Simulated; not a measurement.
# InTe: formation energy and pressure against volume per atom

Plane-wave density functional theory, PAW datasets, Gaussian smearing 0.05 eV: one cell in which all forces lie under 0.002 eV/angstrom; stress (xx yy zz yz xz xy) and pressure positive in compression; site moments are of spin alone; formation energy from the elements run alike, uncorrected. The results are calculated, by an electronic-structure code.

Cell of the first row (space group Fm-3m, No. 225):
```
cell vectors (Å)
   0.0000     2.8946     2.8946
   2.8946     0.0000     2.8946
   2.8946     2.8946     0.0000
atoms (fractions of the cell vectors)
In  0.00000  0.00000  0.00000
Te  0.50000  0.50000  0.50000
```

Settings of every row: paw set soft_2; functional PBEsol; spin treatment none; moment partition spheres; spin axis none; wave cutoff 420 eV; k mesh 10x10x10; SCF start atoms; lower state search light; symmetry use detected.

Atom first moment, atom hubbard u: 0 on all atoms.

Limits: no spin-orbit coupling, which can matter with elements this heavy.

| row | volume per atom (Å³) | formation energy (eV per atom) | pressure (GPa) | energy above relaxed cell (meV per atom) |
| --- | --- | --- | --- | --- |
| 1 | 24.253 | -0.1086 | 14.43 | 184.59 |
| 2 | 26.586 | ? | ? | ? |
| 3 | 28.034 | -0.2858 | 2.17 | 7.34 |
| 4 | 28.618 | -0.2915 | 0.99 | 1.63 |
| 5 | 29.202 | -0.2931 | -0.06 | 0 |
| 6 | 29.786 | -0.2912 | -0.99 | 1.96 |
| 7 | 30.37 | -0.286 | -1.79 | 7.11 |

Question: what formation energy and pressure should row 2 give?

Worked fit of formation energy. Take u = (V_r/V)^(2/3) − 1 with V_r = 28.91 Å³ an atom, which is twice the finite (Eulerian) strain; such expansions in the strain, on which the Birch-Murnaghan equation of state is built, carry the rest volume and the bulk modulus. The shown rows have u = 0.12423, 0.02072, 0.00679, -0.00668, -0.0197, -0.03231. Least squares give formation energy = −0.29279 + 0.12034 × u + 10.3718 × u² + 4.782 × u³ eV per atom; a parabola predicts inner rows, each left out in turn, worse (root mean square 0.0003 against 4e-05 eV per atom). All shown rows lie on it to the printed digit. The withheld row has u = 0.05746, so the fit gives −0.29279 + 0.12034 × (0.05746) + 10.3718 × (0.05746)² + 4.782 × (0.05746)³ = -0.2507 eV per atom.

The calculation gave -0.2506 eV per atom. The fit lies 0.0001 eV per atom (0.054 % of the column's range) below it, one unit of the last digit.

Worked fit of pressure. Take u = (V_r/V)^(2/3) − 1 with V_r = 28.91 Å³ an atom, which is twice the finite (Eulerian) strain; such expansions in the strain, on which the Birch-Murnaghan equation of state is built, carry the rest volume and the bulk modulus. The shown rows have u = 0.12423, 0.02072, 0.00679, -0.00668, -0.0197, -0.03231. Least squares give pressure = 0.442 + 78.013 × u + 278.38 × u² GPa; a straight line predicts inner rows, each left out in turn, worse (root mean square 0.64 against 0.01 GPa). The rows lie off it by 0.00, -0.01, 0.01, 0.01, 0.00, 0.00. The pressure vanishes at u = -0.0058, or V = 29.16 Å³ an atom, and there the bulk modulus at fixed shape and fractions is B = −V dP/dV = (2/3)(1 + u) dP/du = 49.6 GPa. The withheld row has u = 0.05746, so the fit gives 0.442 + 78.013 × (0.05746) + 278.38 × (0.05746)² = 5.84 GPa.

The calculation gave 5.81 GPa. The fit lies 0.03 GPa (0.18 % of the column's range) above it; its largest miss of a shown row is 0.01 GPa.

The other values of row 2: energy above relaxed cell 42.56 meV per atom.

Cost: 7 timed runs behind this (PBEsol single point; inputs of 2 atoms) took 1.5 to 1.7 s of wall time each (median 1.5 s), on 4 threads (processor not recorded). The program was a development build.
